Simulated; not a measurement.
# TiAu: a single-point run

Aim: a sound single-point run of TiAu. The structure is shown as the input types it.

Computed with an electronic-structure code (DFT, PBEsol, all-electron LAPW, scalar-relativistic, unless a step's input says otherwise).

### 1 Starting point

Symmetry: Pm-3m, No. 221, cubic system. The conventional cell has a = 1.722 Å, b = 1.722 Å, c = 1.722 Å, α = 90.00°, β = 90.00°, γ = 90.00°. Ti (site symmetry m-3m) has 8 Au at 1.49 Å as nearest neighbours. Au (site symmetry m-3m) is surrounded by 8 Ti at 1.49 Å.

As a file:

```xyz
2
Lattice="1.7219 0.0000 0.0000 0.0000 1.7219 0.0000 0.0000 0.0000 1.7219" Properties=species:S:1:pos:R:3 pbc="T T T"
Ti    0.8610    0.8610    0.8610
Au    0.0000    0.0000    0.0000
```

### 2 The run

Input file input.yaml:

```yaml
crystal:
  lattice:
    - [1.72194196, 0.0, 0.0]
    - [0.0, 1.72194196, 0.0]
    - [0.0, 0.0, 1.72194196]
  atoms:
    - { symbol: Ti, position: [0.5, 0.5, 0.5] }
    - { symbol: Au, position: [0.0, 0.0, 0.0] }
kpoints:
  mp_grid: { grid: [10, 10, 10] }
  band_path:
    path:
      - [0.0, 0.0, 0.0]
      - [0.0, 0.5, 0.0]
      - [0.5, 0.5, 0.0]
      - [0.0, 0.0, 0.0]
      - [0.5, 0.5, 0.5]
      - [0.0, 0.5, 0.0]
      - [0.5, 0.5, 0.5]
      - [0.5, 0.5, 0.0]
    npoints: 5
scf:
  occupations: { method: fermi_dirac, width: 0.08 }
  max_iter: 60
hamiltonian:
  xc: pbesol
  pseudopotentials: { kind: all_electron, lapw: { basis_error: 0.001 } }
output:
  forces: true
  stress: true
  eigenvalues: true
```

On the command line:

```sh
> dft run input.yaml --threads 1 --pin off --max-ram 2048MiB --backend cpu --events-out ev --progress --plain --runs-dir out
```

What happens when this is run?

This run ends as converged. It gives a pressure of 15776 GPa, which is large; a structure far from rest gives such values too, whatever the setting.

A unit slip has squeezed all distances to about half. The shortest distance in the input is 1.49 Å, between atoms 1 (Ti) and 2 (Au).

The cure: remove the wrong conversion.

Of two timed runs behind this (inputs of 2 atoms), the shorter took 12 s of wall time and the longer 30 s, on one thread (processor not recorded). The program was a development build.
